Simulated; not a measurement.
Ag2S:

```
Ag S
1.0
     0.00000    3.12399    3.12399
     3.12399    0.00000    3.12399
     3.12399    3.12399    0.00000
Ag S
2 1
Direct
  0.25000 0.25000 0.25000
  0.75000 0.75000 0.75000
  0.00000 0.00000 0.00000
```

The cell is a database's computed one.

| Property | Result |
| --- | --- |
| Program | unnamed code |
| Task | relaxation of cell and atoms |
| Functional | revPBE |
| Dispersion | D3(BJ) |
| Potentials or basis | built-in PAW |
| Cutoff | 420 eV (not typed: the program's choice for these potentials) |
| k mesh | 7 × 7 × 7 |
| Occupations | fermi-dirac, width 0.05 eV |
| Spin | no spin polarisation |

At the start: volume 20.33 Å³/atom.

Problem. How do energy, volume and symmetry change on relaxing?

Solution. It ends after 5 steps and the volume is 18.83 Å³/atom (-7.3 %); space group Fm-3m (No. 225, to 0.05 Å).

The path:
```tsv
step	energy change (eV)	largest force (eV/Å)	volume (Å³)
1	0.0000	0.0000	60.98
2	-0.0710	0.0000	55.60
3	-0.0741	0.0000	56.66
4	-0.0742	0.0000	56.50
5	-0.0725	0.0000	56.50
```

Final structure:
```xyz
3
Lattice="0.0000 3.0457 3.0457 3.0457 0.0000 3.0457 3.0457 3.0457 0.0000" Properties=species:S:1:pos:R:3 pbc="T T T"
Ag    1.5228    1.5228    1.5228
Ag    4.5685    4.5685    4.5685
S     0.0000    0.0000    0.0000
```

Caveat: the plane-wave basis is chosen anew once the cell has moved, so the energies of steps on either side of that aren't comparable; the PAW data sets come from PBE, with cores solved anew for the run's functional, which leaves a small shift of forces and pressure.

The revPBE+D3(BJ) cell relaxation behind this (3 atoms in its input) took 2.4 s (wall time) on 2 threads of AMD EPYC 9R14 (Zen 4), with a peak memory of 0.41 GiB. The command was `dft run input.yaml --threads 2 --pin off --max-ram 5632MiB --backend cpu --events-out ev --progress --plain --runs-dir out`. The host was shared, and the program was a development build.
